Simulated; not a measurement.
# Compressing BaS2: a fit and a missing row

BaS2, C2/c, a = 9.313 Å, b = 4.808 Å, c = 9.092 Å, β = 118.0°. The structure is a COD entry; whether it is the stable form wasn't checked. The program: PBE, PAW, 420 eV, Γ-centred 8×8×4 mesh on 6 atoms, Gaussian smearing 0.02 eV; no spin polarisation. Shape and atoms are relaxed at each volume; pressure is positive in compression.

| V (Å³/atom) | P (GPa) |
| --- | --- |
| 26.366 | 5.84 |
| 27.264 | ? |
| 28.163 | 2.46 |
| 29.062 | 1.13 |
| 29.961 | 0.00 |
| 30.860 | -0.95 |
| 31.759 | -1.74 |
| 32.957 | -2.59 |

Problem. Take V0 = 29.961 Å³/atom, fit the third-order Birch–Murnaghan form to the other rows, and predict the missing pressure.

Solution. With the Eulerian strain f = ½[(V0/V)^(2/3) − 1] and y = P/[3f(1 + 2f)^(5/2)], the form is the line y = B0 + 1.5 B0 (B0′ − 4) f. Rows (f, y): 0.04448, 35.4; 0.02106, 35.1; 0.01026, 34.9; -0.00976, 34.1; -0.01905, 33.6; -0.03078, 32.9. Means f = 0.002702, y = 34.333; Σ(Δf)² = 0.003889, ΣΔfΔy = 0.1298; the slope is their ratio. y = 34.24 + 33.37 f GPa, so B0 = 34.2 GPa and B0′ = 4 + 2 × (33.37)/(3 × 34.24) = 4.65. At V = 27.264, f = 0.03245, y = 35.32 and P = 4.02 GPa. The run gave 4.02 GPa, the same to the digits shown.

Cost: 8 runs of about 13 core-minutes in all, on Arm Neoverse V1 (shared hosts).